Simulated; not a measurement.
## Li3BrO: computed properties

These are results of DFT PBE, scalar-relativistic, plane waves, PAW, not measurements.

Plane waves to 420 eV, a k mesh through Γ of 6×6×6 on the computed 5-atom cell and Gaussian smearing (0.02 eV); no spin polarisation.

The structure is relaxed at this level of theory with its symmetry kept. Whether it is the stable form of this composition wasn't checked.

```cif
data_structure
_symmetry_space_group_name_H-M 'Pm-3m'
_symmetry_Int_Tables_number 221
_cell_length_a 3.9872
_cell_length_b 3.9872
_cell_length_c 3.9872
_cell_angle_alpha 90.000
_cell_angle_beta 90.000
_cell_angle_gamma 90.000
_cell_volume 63.39
loop_
_atom_site_label
_atom_site_type_symbol
_atom_site_symmetry_multiplicity
_atom_site_Wyckoff_symbol
_atom_site_fract_x
_atom_site_fract_y
_atom_site_fract_z
_atom_site_occupancy
Li1 Li 3 d 0.50000 0.00000 0.00000 1
Br1 Br 1 b 0.50000 0.50000 0.50000 1
O1 O 1 a 0.00000 0.00000 0.00000 1
```

```json
{"Space group": "Pm-3m (No. 221)", "Volume per atom": "85.5 bohr³", "Formation energy from the elements' standard states (Br, Hg as crystals; uncorrected)": "-1.696 eV/atom", "Kohn–Sham band gap": "4.40 eV, indirect from M to Γ", "Löwdin character of the top 1 eV of the valence band": "O 2p 83 %, Br 4p 11 %", "Electron masses at the edge by Cartesian direction of the standard setting (m_e; degenerate bands sorted by energy; no spin-orbit coupling)": "x: 0.43; y: 0.43; z: 0.43", "Hole masses at the edge by Cartesian direction of the standard setting (m_e; degenerate bands sorted by energy; no spin-orbit coupling)": "x: 1.1, 1.1; y: 1.4, 0.78; z: 1.4, 0.78", "Bulk modulus": "49 GPa", "Its pressure derivative": "4.1", "Electronic dielectric constant xx, yy, zz of the standard setting (independent particles)": "3.8, 3.8, 3.8", "Bader charges (e)": "Li (3 in the cell) 0.88, Br (1 in the cell) -0.94, O (1 in the cell) -1.70"}
```

Cost: 15 of the runs behind this needed 3 to 82 s of wall time each (median 3.4 s), on one thread of Intel Xeon at 2.5 GHz (Skylake/Cascade Lake), where recorded. For example: PBE single point (8 runs), 3 to 82 s each; PBE cell relaxation, 28 s. Launch command of the longest: `dft run input.yaml --threads 1 --pin off --max-ram 2560MiB --backend cpu --events-out ev --progress --plain --runs-dir out`. This isn't a like-for-like benchmark. Some hosts were shared with other jobs. The program was a development build.
